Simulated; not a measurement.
Runs of the program on ZrN. Symmetry: Fm-3m, No. 225, cubic system. The conventional cell has a = 4.600 Å, b = 4.600 Å, c = 4.600 Å, α = 90.00°, β = 90.00°, γ = 90.00°. Zr (site symmetry m-3m) has 6 N at 2.30 Å as nearest neighbours. N (site symmetry m-3m) is surrounded by 6 Zr at 2.30 Å.

```csv
task,level,potentials or basis,spin,cell,k mesh,cutoff (eV),smearing,pressure (GPa),relaxed volume (Å³/atom)
band structure,r2SCAN,"all-electron LAPW, scalar-relativistic",off,as given,10 × 10 × 10,281,fermi-dirac 0.05 eV,-2.3,-
relaxation of cell and atoms,RPBE,"all-electron LAPW, scalar-relativistic",off,relaxed,10 × 10 × 10,-,fermi-dirac 0.05 eV,0.0,(a)
relaxation of cell and atoms,revPBE+D3(BJ),"all-electron LAPW, scalar-relativistic",off,relaxed,10 × 10 × 10,-,fermi-dirac 0.05 eV,0.0,11.73
band structure,LDA,"all-electron LAPW, relativistic spinors","SOC, no magnetisation",as given,7 × 7 × 7,283,fermi-dirac 0.02 eV,-12.4,-
relaxation of cell and atoms,BLYP+D3(BJ),"all-electron LAPW, scalar-relativistic",off,relaxed,10 × 10 × 10,-,fermi-dirac 0.05 eV,0.0,11.88
band structure,LDA,"all-electron LAPW, relativistic spinors","SOC, no magnetisation",as given,7 × 7 × 7,283,fermi-dirac 0.05 eV,-12.4,-
```

Alike in all rows: basis error allowed 0.001 eV/atom.

Question: Fill in the values left out.

Answer: (a) 12.32.

Caveats: the k mesh is thin for a metal, which can move the energy by tens of meV per atom (some runs).

Runs at the PBE level aren't shown here.

Wall times with 2 atoms in the input: r2SCAN band structure, 14 s; RPBE cell relaxation, 21 s; BLYP+D3(BJ) cell relaxation, 24 s; revPBE+D3(BJ) cell relaxation, 25 s; LDA band structure with spin-orbit coupling (2 runs), 46 to 58 s each. They ran on one thread of Arm Neoverse V1. This isn't a like-for-like benchmark. The hosts were shared, so the times are rough. The program was a development build.
